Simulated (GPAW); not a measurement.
## YbAg in GPAW: convergence with smearing width (eV)

The system is YbAg.

```
CELL_PARAMETERS angstrom
3.67870 0.00000 0.00000
0.00000 3.67870 0.00000
0.00000 0.00000 3.67870
ATOMIC_POSITIONS crystal
Yb 0.50000 0.50000 0.50000
Ag 0.00000 0.00000 0.00000
```

- Program: GPAW 26.7.0
- Task: convergence study
- Functional: r2SCAN
- Potentials or basis: GPAW PAW data sets (gpaw-data 1.2.1)
- Cutoff: 800 eV
- Basis: pw
- k mesh: 6 × 6 × 6
- Occupations: marzari-vanderbilt, width 0.5 eV
- Spin: collinear spin, ferromagnetic start
- Starting moments: [1.0, 0.0] μB

These are the settings of the first run; the series varies smearing width (eV), with any setting tied to it.

Hardware: 1 thread of Arm Neoverse V2, with other jobs on the host.

```csv
smearing width (eV),"energy less the tightest run, at zero smearing (meV/atom)",pressure (GPa),largest site moment (μB),SCF cycles,CPU time (s),peak memory (GiB)
0.5,124.26,-2.02,0.65,28,380,1.1
0.3,54.67,-2.09,0.42,23,310,1.1
0.2,18.77,-2.18,0.29,31,400,1.1
0.15,0.00,-2.25,0.22,24,320,1.1
0.1,timed out after 260 s,-,-,-,-,-
```

Against the tightest run, the pressure stays within 0.1 GPa from 0.2 on. Not settled before the last step: the energy (to 1 meV/atom), the largest site moment (to 0.02 μB). Narrower smearing needs a denser k mesh, so at a fixed mesh the narrowest width isn't the most accurate. The tightest run that finished is the yardstick and may itself not be fully converged.

Caveat, for the tightest run too: one-centre terms of the f shell are cut off; this smearing can pin the Fermi level at a band edge; the PAW data sets were made with another functional, which shifts forces and pressure a little. The state reached can hang on the start; a lower one may exist.
